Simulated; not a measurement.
Before relaxation, 1 CH3Cl a cell, upright, over a top Ta site (Ta₂C, P-3m1 (No. 164), (0 0 1) face):

```xyz
29
Lattice="6.1952 0.0000 0.0000 -3.0976 5.3652 0.0000 0.0000 0.0000 27.5731" Properties=species:S:1:pos:R:3 pbc="T T T"
Ta    1.5488    0.8942    8.0000
Ta    0.0000    3.5768    8.0000
Ta    4.6464    0.8942    8.0000
Ta    3.0976    3.5768    8.0000
C     0.0000    0.0000    9.2509
C    -1.5488    2.6826    9.2509
C     3.0976    0.0000    9.2509
C     1.5488    2.6826    9.2509
Ta    0.0000    1.7884   10.5018
Ta   -1.5488    4.4710   10.5018
Ta    3.0976    1.7884   10.5018
Ta    1.5488    4.4710   10.5018
Ta    1.5488    0.8942   12.9728
Ta    0.0000    3.5768   12.9728
Ta    4.6464    0.8942   12.9728
Ta    3.0976    3.5768   12.9728
C     0.0000    0.0000   14.2173
C    -1.5488    2.6826   14.2173
C     3.0976    0.0000   14.2173
C     1.5488    2.6826   14.2173
Ta    0.0000    1.7884   15.4283
Ta   -1.5488    4.4710   15.4283
Ta    3.0976    1.7884   15.4283
Ta    1.5488    4.4710   15.4283
C     0.0000    1.7884   20.4263
Cl    0.0000    1.7884   18.6483
H     0.9916    2.1212   20.7961
H    -0.7840    2.4807   20.7961
H    -0.2076    0.7633   20.7961
```

All numbers below come from DFT PBE+D3(BJ), scalar-relativistic, plane waves, PAW. Plane waves to 420 eV, a k mesh through Γ of 4×4×1 on the computed 29-atom cell and Gaussian smearing (0.10 eV); no spin polarisation. A dipole correction removes the field between periodic images along c.

Atoms 1, 2, 3, 4, 5, 6, 7, 8, 9, 10, 11, 12 (counted from 1) are held. The cell is fixed. Force threshold 0.04 eV/Å.

Question: Where does it end?

Answer: The energy falls by 0.042 eV in 6 steps, to:

```xyz
29
Lattice="6.1952 0.0000 0.0000 -3.0976 5.3652 0.0000 0.0000 0.0000 27.5731" Properties=species:S:1:pos:R:3 pbc="T T T"
Ta    1.5488    0.8942    8.0000
Ta    0.0000    3.5768    8.0000
Ta    4.6464    0.8942    8.0000
Ta    3.0976    3.5768    8.0000
C     0.0000    0.0000    9.2509
C    -1.5488    2.6826    9.2509
C     3.0976    0.0000    9.2509
C     1.5488    2.6826    9.2509
Ta    0.0000    1.7884   10.5018
Ta   -1.5488    4.4710   10.5018
Ta    3.0976    1.7884   10.5018
Ta    1.5488    4.4710   10.5018
Ta    1.5489    0.8941   12.9713
Ta    0.0000    3.5769   12.9713
Ta    4.6463    0.8941   12.9713
Ta    3.0976    3.5768   12.9721
C     0.0000   -0.0004   14.2179
C    -1.5491    2.6828   14.2179
C     3.0976    0.0000   14.2166
C     1.5491    2.6828   14.2179
Ta    0.0000    1.7884   15.4238
Ta   -1.5481    4.4714   15.4275
Ta    3.0976    1.7876   15.4275
Ta    1.5481    4.4713   15.4275
C     0.0000    1.7884   20.7568
Cl    0.0000    1.7884   18.9629
H     0.9913    2.0963   21.1013
H    -0.7623    2.4929   21.1013
H    -0.2290    0.7759   21.1013
```

The end is the local minimum or symmetric point that this start leads to. The slab is only 7.4 Å thick, so the energy isn't converged with thickness.

Spin–orbit coupling is left out, which can shift energies with elements as heavy as these.

Cost: 1 run of about 2.9 core-minutes, on Intel Xeon 6975P-C (Granite Rapids) (shared hosts).